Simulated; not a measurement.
## Does this entry for NaGaGe2O6 lie near equilibrium?

The cell is a refined structure from the COD, taken as it stands.

Space group C2/c (No. 15); a = 9.9279, b = 8.8550, c = 5.4680 Å, β = 107.54°.

| site | Wyckoff | site symmetry | x | y | z |
| --- | --- | --- | --- | --- | --- |
| Na | 4e | 2 | 0.5000 | 0.8016 | 0.7500 |
| Ga | 4e | 2 | 0.5000 | 0.4067 | 0.7500 |
| Ge | 8f | 1 | 0.2887 | 0.0956 | 0.7258 |
| O9 | 8f | 1 | 0.3580 | 0.2737 | 0.8025 |
| O13 | 8f | 1 | 0.1039 | 0.0798 | 0.6262 |
| O17 | 8f | 1 | 0.3617 | 0.0098 | 0.5076 |

One atom of each set is listed; the run and its k-mesh use a cell of 20 atoms with edges of 6.65, 6.65, 5.47 Å.

Level of theory: DFT, PBE, plane waves and PAW, scalar-relativistic, 420 eV cutoff, Γ-centred 3×3×4 k-points, Fermi–Dirac smearing 0.02 eV.

(1) Do the atoms and the cell lie near the calculated equilibrium?

Answers

(1) Not quite. The largest force is 0.60 eV/Å, on atom 18 (O: 2 Ge at 1.75–1.76 Å, angle 133°; also 2 Na at 2.44–2.80 Å), and the pressure is 7.8 GPa. Relaxing the atoms is still advisable, since electric field gradients respond to shifts of a few hundredths of an ångström.

Timing: the run behind this (20 atoms in its input) took 44 s (wall time) on one thread of Arm Neoverse V1. The command was `dft run input.yaml --threads 1 --pin off --max-ram 3072MiB --backend cpu --events-out ev --progress --plain --runs-dir out`. The host was shared, and the program was a development build.
